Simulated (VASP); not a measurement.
# LuN under changes of volume

One of the cells (13.803 Å³/atom); the others are scaled copies at fixed shape and fractional positions:

```
CELL_PARAMETERS angstrom
0.00000 2.39878 2.39878
2.39878 0.00000 2.39878
2.39878 2.39878 0.00000
ATOMIC_POSITIONS crystal
Lu 0.00000 0.00000 0.00000
N 0.50000 0.50000 0.50000
```

```yaml
Program: VASP 6.6.1
Functional: PBE
Potentials_or_basis: VASP PAW PBE potentials, release 64 (Lu, N)
Cutoff: 520 eV
k_mesh: 10 × 10 × 10
Occupations: fermi-dirac, width 0.05 eV
Spin: no spin polarisation
```

```tsv
volume (Å³/atom)	energy over the lowest point (meV/atom)	pressure (GPa)
12.720	?	?
12.991	13.02	8.1
13.262	2.43	4.1
13.803	0.00	-2.7
14.074	6.97	-5.7
14.344	18.70	-8.4
```

Task: What does the run at 12.720 Å³/atom give?

Result: Energy over the lowest point 30.80 meV/atom; pressure 12.7 GPa.

Worked out: A Birch-Murnaghan fit of order 3 (a polynomial in V^(-2/3)) to the other rows has its minimum at 13.59 Å³/atom with B0 = V·E''(V) = 170 GPa and B' = 4.0. It gives 30.74 meV/atom at 12.720 Å³/atom, against the run's 30.80, and -dE/dV = 12.7 GPa, against 12.7.

Energies are extrapolated to zero smearing.

Time and hardware: 5 timed runs behind this (PBE equation of state; inputs of 2 atoms) needed 23 to 26 s of wall time each (median 24 s), on one MPI rank of AMD EPYC 9R45 (Zen 5). Launch command: `mpirun -np 1 vasp_std > vasp.out`. The hosts were shared with other jobs.
